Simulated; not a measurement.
The system is In2Au.

```
Au In
1.0
     0.00000    3.25100    3.25100
     3.25100    0.00000    3.25100
     3.25100    3.25100    0.00000
Au In
1 2
Direct
  0.00000 0.00000 0.00000
  0.75000 0.75000 0.75000
  0.25000 0.25000 0.25000
```

```yaml
Program: an electronic-structure code
Task: relaxation of cell and atoms
Functional: PBE
Dispersion: D4
Potentials_or_basis: built-in PAW
Cutoff: "420 eV (not typed: the program's choice for these potentials)"
k_mesh: 7 × 7 × 7
Occupations: fermi-dirac, width 0.05 eV
Spin: no spin polarisation
```

At the start: volume 22.91 Å³/atom.

Problem. Where does the relaxation end?

Solution. It ends after 5 steps and the volume is 24.00 Å³/atom (+4.8 %); space group Fm-3m (No. 225, to 0.05 Å).

Step by step:
```
step  energy change (eV)  largest force (eV/Å)  volume (Å³)
   1              0.0000                0.0000        68.72
   2             -0.0197                0.0000        73.73
   3             -0.0277                0.0000        72.08
   4             -0.0278                0.0000        71.99
   5             -0.0289                0.0000        71.99
```

Final structure:
```cif
data_structure
_symmetry_space_group_name_H-M 'P 1'
_symmetry_Int_Tables_number 1
_cell_length_a 4.6694
_cell_length_b 4.6694
_cell_length_c 4.6694
_cell_angle_alpha 60.000
_cell_angle_beta 60.000
_cell_angle_gamma 60.000
_cell_volume 71.99
loop_
_atom_site_label
_atom_site_type_symbol
_atom_site_fract_x
_atom_site_fract_y
_atom_site_fract_z
_atom_site_occupancy
Au1 Au 0.00000 0.00000 0.00000 1
In1 In 0.75000 0.75000 0.75000 1
In2 In 0.25000 0.25000 0.25000 1
```

Caveat: the plane-wave basis is chosen anew once the cell has moved, so the energies of steps on either side of that aren't comparable; pairwise dispersion overbinds metals, which lowers pressure and volume.

Run time: the PBE+D4 cell relaxation behind this (3 atoms in its input) needed 4.1 s of wall time on 2 threads of Intel Xeon Platinum 8488C (Sapphire Rapids), with a peak memory of 0.44 GiB. Command: `dft run input.yaml --threads 2 --pin off --max-ram 5632MiB --backend cpu --events-out ev --progress --plain --runs-dir out`. The host was shared, and the program was a development build.
